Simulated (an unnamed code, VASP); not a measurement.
MgTe in VASP and in the unnamed code

The input INCAR:

```
SYSTEM = MgTe
PREC = Accurate ; ENCUT = 520
EDIFF = 1E-7 ; ISMEAR = -1
SIGMA = 0.05 ; LREAL = .FALSE.
LASPH = .TRUE. ; NELM = 80
ALGO = Normal ; ISIF = 2
LWAVE = .FALSE. ; LCHARG = .FALSE.
GGA = PE ; NBANDS = 16
```

The input KPOINTS:

```
Automatic mesh
0
G
  7 7 4
  0 0 0
```

POSCAR

```
MgTe
1.0
    4.2969484244      0.0000000000      0.0000000000
   -2.1484742122      3.7212664942      0.0000000000
    0.0000000000      0.0000000000      6.9966971598
Te Mg
2 2
Direct
    0.6666666667      0.3333333333      0.7500000000
    0.3333333333      0.6666666667      0.2500000000
    0.0000000000      0.0000000000      0.0000000000
    0.0000000000      0.0000000000      0.5000000000
```

Contents of input.yaml:

```yaml
crystal:
  lattice:
    - [4.2969484244, 0.0, 0.0]
    - [-2.1484742122, 3.7212664942, 0.0]
    - [0.0, 0.0, 6.9966971598]
  atoms:
    - { symbol: Te, position: [0.6666666667, 0.3333333333, 0.75] }
    - { symbol: Te, position: [0.3333333333, 0.6666666667, 0.25] }
    - { symbol: Mg, position: [0.0, 0.0, 0.0] }
    - { symbol: Mg, position: [0.0, 0.0, 0.5] }
hamiltonian:
  xc: pbe
  pseudopotentials: { kind: paw }
kpoints:
  mp_grid: { grid: [7, 7, 4] }
scf:
  occupations: { method: fermi_dirac, width: 0.05 }
output:
  forces: true
  stress: true
  eigenvalues: true
```

Change from the starting cell: volume scaled by 1.06.

Alike in both runs: task single point; functional PBE; k mesh 7 × 7 × 4; occupations fermi-dirac, width 0.05 eV; no spin polarisation.

```csv
,VASP,unnamed code
version,VASP 6.6.1,unnamed code
potentials or method,"VASP PAW PBE potentials, release 64 (Te, Mg)",unnamed-code PAW
plane-wave cutoff (eV),520,420
valence electrons in the cell,16,52
```

VASP gave:

```
gap on the k mesh at the Fermi level (eV)       : 1.03
least direct gap on the mesh (eV)               : 1.52
pressure (GPa)                                  : -2.0
largest component of the traceless stress (GPa) : 0.14
```

Task: What did the unnamed code give for the same quantities?

Result: gap on the k mesh at the Fermi level (eV): 1.05; least direct gap on the mesh (eV): 1.53; pressure (GPa): -2.0; largest component of the traceless stress (GPa): 0.11.

The functional is the same, so the differences come from potentials, cutoffs and numerics. The two sets of potentials don't hold the same shells in valence.

Caveats: spin-orbit coupling is left out, which moves the levels of the heavy elements; an odd mesh through Γ misses points on the zone boundary, where band edges often lie (VASP); odd divisions of the mesh miss points on the zone boundary, where band edges often lie, so the gap on the mesh can be too wide (unnamed code).

Time and hardware:

- unnamed code: 1.8 s of wall time on 2 threads of an AMD EPYC 7B13 (Zen 3), started by `dft run input.yaml --threads 2 --pin off --max-ram 5120MiB --backend cpu --events-out ev --progress --plain --runs-dir out`.

Each time is that of a single run on a shared host, so it is rough. A run may also have computed things that aren't shown. The unnamed code was a development build. These times show the scale of the cost.
